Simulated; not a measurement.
# Vibrations of ZrB (Fm-3m) by finite displacements

```xyz
2
Lattice="0.0000 2.4316 2.4316 2.4316 0.0000 2.4316 2.4316 2.4316 0.0000" Properties=species:S:1:pos:R:3 pbc="T T T"
Zr    0.0000    0.0000    0.0000
B     2.4316    2.4316    2.4316
```

The conventional cell has a = 4.863 Å, b = 4.863 Å, c = 4.863 Å, α = 90.00°, β = 90.00°, γ = 90.00°. Around Zr (atom 1) lie 6 B at 2.43 Å. B (atom 2) has 6 Zr at 2.43 Å as nearest neighbours.

Computed, not measured; unless marked otherwise by PBEsol, all-electron LAPW, scalar-relativistic. k mesh 12×12×12, Fermi-Dirac smearing of 0.100 eV, basis error target 1 meV/atom. The cell was relaxed by PAW under this functional, which moved its volume by +14 % from the database entry's. The structure is one entry of a database and needn't be the stable phase.

Atoms are displaced by 0.01 Å in the smallest supercells that hold the wave vectors of a 2×2×2 mesh. Negative values stand for unstable modes.

What are the phonon energies at the solved wave vectors, in cm⁻¹?

```tsv
q	point	modes (cm⁻¹)
0.000 0.000 0.000	Gamma	445.1 (×3)
0.500 0.000 0.000	L	199.4 (×2), 202.9, 427.4 (×2), 478.0
0.500 0.500 0.000	X	155.9 (×2), 217.2, 443.4 (×2), 533.5
```

Is the structure dynamically stable at these wave vectors?

Yes, no mode is unstable there; wave vectors off this mesh aren't tested.

How do the optical zone-centre modes decompose, and which are active?

Point group m-3m: Γ_opt = T1u.

```
label   cm⁻¹  activity    mostly
  T1u  445.1        IR  B (89 %)
```

In a metal the activity is that of symmetry alone; free carriers screen the infrared modes.

How well do frozen-core PAW files reproduce these all-electron values?

With a cutoff of 420 eV and displacements of 0.0025 Å, the r.m.s. difference over the modes is 0.0 cm⁻¹; the largest difference is 477.9 (PAW) against 478.0 cm⁻¹ (LAPW).

The cell is scaled evenly to 27.892 and 29.618 Å³ (from 28.755), with free atoms relaxed and the shape held. What are the mode Grüneisen parameters γ = −d ln ω/d ln V?

For the highest mode, 555.5 cm⁻¹ in the small cell and 512.5 in the large one give γ ≈ 1.34. From the change of the dynamical matrix on each mode:

```
point   cm⁻¹     γ
Gamma  445.1  1.54
    L  199.4  1.62
    L  202.9  1.97
    L  427.4  1.32
    L  478.0  0.91
    X  155.9  0.10
    X  217.2  0.96
    X  443.4  1.51
    X  533.5  1.34
```

Weighted by the modes' heat capacities at 300 K, the mean on this mesh is 1.23; it moves with the q mesh, and a coarse one overweights the zone boundary.

Limits of these numbers: responses of metals move with mesh and smearing; the frozen-core PAW files of the compared runs were fitted under PBE, their cores solved anew for this functional.

Time and hardware: of two of the runs behind this (PBEsol phonon), the shorter needed 47 s of wall time and the longer 6.1 min, on 2 threads of Arm Neoverse V2. Launch command: `dft run input.yaml --threads 2 --pin off --max-ram 6144MiB --backend cpu --events-out ev --progress --plain --runs-dir out`. The hosts were shared, and the program was a development build.
